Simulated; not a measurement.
Crystal: TaRu.

```xyz
2
Lattice="3.1870 0.0000 0.0000 0.0000 3.1870 0.0000 0.0000 0.0000 3.1870" Properties=species:S:1:pos:R:3 pbc="T T T"
Ta    1.5935    1.5935    1.5935
Ru    0.0000    0.0000    0.0000
```

Base run:

| Item | Value |
| --- | --- |
| Program | unnamed code |
| Functional | PBEsol |
| Potentials or basis | all-electron PAW datasets made for the crystal |
| Cutoff | 260 eV (chosen from the basis error) |
| k mesh | 8 × 8 × 8 |
| Occupations | fermi-dirac, width 0.05 eV |
| Spin | no spin polarisation |

Its results: pressure -10.6 GPa.

The run is repeated on the same cell with these changes: potentials or basis from all-electron PAW datasets made for the crystal to all-electron LAPW, non-relativistic; cutoff from 260 eV (chosen from the basis error) to 269 eV (chosen from the basis error). What comes out?

Pressure -0.9 GPa.

Caveats: relativity is left out, which matters for the heavier elements (some runs).

The runs don't all hold the same shells in valence.

Of two timed runs behind this (PBEsol band structure; inputs of 2 atoms), the shorter took 43 s of wall time and the longer 62 s, on one thread of Intel Xeon at 2.5 GHz (Skylake/Cascade Lake). The hosts were shared with other jobs. The program was a development build.
